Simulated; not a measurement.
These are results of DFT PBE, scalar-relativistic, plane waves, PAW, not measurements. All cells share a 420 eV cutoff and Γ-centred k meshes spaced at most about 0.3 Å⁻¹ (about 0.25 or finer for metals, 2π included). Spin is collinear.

These are static total energies at zero pressure.

Question: Order these relaxed structures of RuF3 by energy, lowest first, with the energy over the lowest of them.
1.
(parallel moments up to 0.6 μB)
```
CELL_PARAMETERS angstrom
2.54572 1.46977 4.62216
-2.54572 1.46977 4.62216
0.00000 -2.93955 4.62216
ATOMIC_POSITIONS crystal
Ru 0.50000 0.50000 0.50000
Ru 0.00000 0.00000 0.00000
F 0.60681 0.89319 0.25000
F 0.25000 0.60681 0.89319
F 0.10681 0.75000 0.39319
F 0.75000 0.39319 0.10681
F 0.39319 0.10681 0.75000
F 0.89319 0.25000 0.60681
```

2.
(parallel moments up to 2.4 μB)
```
CELL_PARAMETERS angstrom
-2.23219 2.23219 2.23219
2.23219 -2.23219 2.23219
2.23219 2.23219 -2.23219
ATOMIC_POSITIONS crystal
Ru 0.00000 0.00000 0.00000
F 0.00000 0.50000 0.50000
F 0.50000 0.00000 0.50000
F 0.50000 0.50000 0.00000
```

Answer: 1 (0 meV/atom), 2 (992 meV/atom). Forms: cell 1 AlF3 type, R-3c; cell 2 Im-3m. Counting F atoms around Ru (those within 1.25 times the shortest such distance or 1.15 times the sum of covalent radii): cell 1 has Ru 6; cell 2 has Ru 6. Origin: cell 1, reached from a cell as deposited in COD, among other starts; cell 2, invented.

Another magnetic order may lie lower. Cells relaxed within their symmetry can be saddle points. Some candidate types were left out of the draw beforehand, so a known form may be missing.
